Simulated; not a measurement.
**SiO₂: rigid cleavage**

Level of theory: DFT LDA, scalar-relativistic, plane waves, PAW. Settings: plane waves to 420 eV, k-mesh 5×5×2 (Γ-centred), Gaussian smearing 0.05 eV. No spin polarisation. Energies are free energies at this smearing, counted from the undisturbed cell; pressure is positive in compression.

Reference structure (relaxed at this level; this form isn't the usual structure):

```
Si O
1.0
    -5.03870    0.00000    0.00000
    -2.51935   -4.36364    0.00000
     0.00000    0.00000   11.04971
Si O
6 12
Direct
  0.50000 0.50000 0.87502
  0.50000 0.50000 0.37502
  0.00000 0.50000 0.04168
  0.00000 0.50000 0.54168
  0.50000 0.00000 0.70835
  0.50000 0.00000 0.20835
  0.20780 0.20780 0.12502
  0.20780 0.20780 0.62502
  0.79220 0.41561 0.95835
  0.79220 0.41561 0.45835
  0.41561 0.79220 0.79168
  0.41561 0.79220 0.29168
  0.79220 0.79220 0.12502
  0.79220 0.79220 0.62502
  0.20780 0.58439 0.95835
  0.20780 0.58439 0.45835
  0.58439 0.20780 0.79168
  0.58439 0.20780 0.29168
```

The cut lies on the cell's a–b face, a (0 0 1) plane (indices in the standard cell, whose axes needn't be the Cartesian ones shown) of area 21.99 Å², between layers 0.92 Å apart. Vector c is lengthened by d along the normal with the atoms' Cartesian places fixed: one unrelaxed cut a cell.

Task: Over the sampled range (-0.30 to 6.00), is the undisturbed cell the lowest point?

Result: Yes, every other sampled point lies higher.

Task: Does the gap on the k-mesh survive along the scan?

Result: It is 5.50 eV in the undisturbed cell and reads zero at d (Å) = 1.50, 3.00, 4.50, 6.00. Where the gap reads zero the k-mesh, chosen for the insulator, is on the coarse side.

The scan:

| d (Å) | energy (J/m²) |
| --- | --- |
| -0.30 | 1.08 |
| -0.15 | 0.26 |
| 0.00 | 0.00 |
| 0.25 | 0.60 |
| 0.50 | 2.00 |
| 0.75 | 3.68 |
| 1.00 | 5.28 |
| 1.50 | 7.12 |
| 2.00 | 7.70 |
| 3.00 | 8.04 |
| 4.50 | 8.14 |
| 6.00 | 8.18 |

Cost: 12 runs of about 3.5 core-minutes in all, on AMD EPYC 9R45 (Zen 5) (shared hosts).